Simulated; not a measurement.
# TiRh: the effect of functional

TiRh:

```
Rh Ti
1.0
     3.09429    0.00000    0.00000
     0.00000    3.09429    0.00000
     0.00000    0.00000    3.09429
Rh Ti
1 1
Direct
  0.00000 0.00000 0.00000
  0.50000 0.50000 0.50000
```

The cell comes from a database or a generator and needn't be the stable form of this composition.

The cell isn't the ideal one: volume scaled by 0.98.

Alike in all runs:

* Program: an electronic-structure code
* Task: single point
* Potentials or basis: built-in PAW
* k mesh: 9 × 9 × 9
* Occupations: fermi-dirac, width 0.05 eV
* Spin: no spin polarisation

Problem. One run gave: pressure -0.6 GPa. Which functional did it use?
A. LDA
B. PBEsol
C. r2SCAN

Solution. C.

```tsv
functional	cutoff	pressure (GPa)
LDA	420 eV (not typed: the program's choice for these potentials)	-9.7
PBEsol	420 eV (not typed: the program's choice for these potentials)	-4.4
r2SCAN	500 eV (not typed: the program's choice for these potentials)	-0.6
```

Caveats: the PAW data sets come from PBE, with cores solved anew for the run's functional, which leaves a small shift of forces and pressure.

Runs at the PBE level aren't shown here.

Wall-clock times with 2 atoms in the input: LDA single point, 2 s; PBEsol single point, 2.1 s; r2SCAN single point, 4.7 s. They ran on 2 threads of Intel Xeon at 2.5 GHz (Skylake/Cascade Lake). Each time covers all that its run computed. The hosts were shared, so the times are rough. The program was a development build.
